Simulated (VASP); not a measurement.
# Ta2CN: density of states with PBE

The system is Ta2CN.

```
CELL_PARAMETERS angstrom
3.14155 0.00000 0.00000
0.00000 3.14155 0.00000
0.00000 0.00000 4.45281
ATOMIC_POSITIONS crystal
Ta 0.00000 0.00000 0.00000
Ta 0.50000 0.50000 0.50000
C 0.00000 0.00000 0.50000
N 0.50000 0.50000 0.00000
```

The cell comes from a database or a generator and needn't be the stable form of this composition.

| Item | Value |
| --- | --- |
| Program | VASP 6.6.1 |
| Task | density of states |
| Functional | PBE |
| Potentials or basis | VASP PAW PBE potentials, release 64 (Ta_pv, C, N) |
| Cutoff | 520 eV |
| k mesh | 14 × 14 × 10 |
| Occupations | gaussian, width 0.1 eV |
| Spin | no spin polarisation |
| Dipole correction | no |
| k mesh for the DOS | 21 × 21 × 15 |
| Occupations for the DOS | tetrahedron |
| Further INCAR settings | ALGO = Fast; EDIFF = 1e-07; NBANDS = 24 |

* Valence electrons inside the program's atomic spheres: Ta 8.90, 8.95; C 2.45; N 3.75

Levels at points of the mesh, in eV from the Fermi level:
| k point | band 12 | band 13 | band 14 | band 15 | band 16 | band 17 | band 18 | band 19 | band 20 | band 21 |
| --- | --- | --- | --- | --- | --- | --- | --- | --- | --- | --- |
| (0.00, 0.00, 0.00) | -4.08 | -1.99 | -1.75 | -1.73 | -1.73 | -1.25 | -1.25 | 0.29 | 0.32 | 2.27 |

States per cell in windows of 1 eV (zero at the Fermi level; states under -8 eV left out):
```
from (eV)  total  Ta1_d  Ta2_d  N4_p  C3_p  Ta2_p  Ta1_p
     -8.0   1.73   0.19   0.14  0.45  0.08   0.03   0.03
     -7.0   2.91   0.36   0.25  0.87  0.13   0.07   0.12
     -6.0   3.70   0.52   0.60  0.45  0.60   0.10   0.06
     -5.0   1.78   0.19   0.37  0.16  0.32   0.04   0.03
     -4.0   0.66   0.06   0.12  0.07  0.13   0.02   0.01
     -3.0   0.68   0.15   0.11  0.06  0.09   0.02   0.01
     -2.0   0.99   0.27   0.22  0.07  0.08   0.01   0.01
     -1.0   1.36   0.40   0.34  0.09  0.09   0.01   0.00
      0.0   1.73   0.60   0.45  0.11  0.09   0.00   0.00
      1.0   2.52   0.97   0.76  0.12  0.10   0.01   0.00
      2.0   3.76   1.33   1.36  0.18  0.17   0.01   0.01
      3.0   3.17   1.02   1.23  0.11  0.16   0.01   0.01
      4.0   1.78   0.53   0.41  0.13  0.07   0.03   0.04
      5.0   1.32   0.36   0.33  0.12  0.08   0.03   0.03
      6.0   1.56   0.35   0.39  0.14  0.09   0.04   0.04
      7.0   1.13   0.23   0.27  0.13  0.06   0.04   0.03
```

Wall time 6.6 min on 1 thread of AMD EPYC 9R14 (Zen 4), with other jobs on the host, peak memory 0.56 GiB.

 The run has no spin-orbit coupling, so splittings on Ta are missing.
